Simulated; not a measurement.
The system is YTe.

```xyz
2
Lattice="0.0000 3.0400 3.0400 3.0400 0.0000 3.0400 3.0400 3.0400 0.0000" Properties=species:S:1:pos:R:3 pbc="T T T"
Te    0.0000    0.0000    0.0000
Y     3.0400    3.0400    3.0400
```

* Program: an electronic-structure code
* Task: relaxation of cell and atoms
* Functional: PBEsol
* Dispersion: D3(BJ)
* Potentials or basis: built-in PAW
* Cutoff: 420 eV (not typed: the program's choice for these potentials)
* k mesh: 8 × 8 × 8
* Occupations: fermi-dirac, width 0.05 eV
* Spin: no spin polarisation

At the start: volume 28.09 Å³/atom.

Problem. Where does the relaxation end?

Solution. It ends after 5 steps and the volume is 27.02 Å³/atom (-3.8 %); space group Fm-3m (No. 225, to 0.05 Å).

Step by step:
```
step  energy change (eV)  largest force (eV/Å)  volume (Å³)
   1              0.0000                0.0000        56.19
   2             -0.0007                0.0000        52.03
   3             -0.0189                0.0000        54.17
   4             -0.0190                0.0000        54.04
   5             -0.0188                0.0000        54.04
```

Final structure:
```
CELL_PARAMETERS angstrom
0.00000 3.00077 3.00077
3.00077 0.00000 3.00077
3.00077 3.00077 0.00000
ATOMIC_POSITIONS crystal
Te 0.00000 0.00000 0.00000
Y 0.50000 0.50000 0.50000
```

Caveat: the plane-wave basis is chosen anew once the cell has moved, so the energies of steps on either side of that aren't comparable; pairwise dispersion overbinds metals, which lowers pressure and volume; the PAW data sets come from PBE, with cores solved anew for the run's functional, which leaves a small shift of forces and pressure.

Run time: the PBEsol+D3(BJ) cell relaxation behind this (2 atoms in its input) took 9 s of wall time on 2 threads of Arm Neoverse N1, with a peak memory of 0.35 GiB. Launch command: `dft run input.yaml --threads 2 --pin off --max-ram 5632MiB --backend cpu --events-out ev --progress --plain --runs-dir out`. The host was shared with other jobs. The program was a development build.
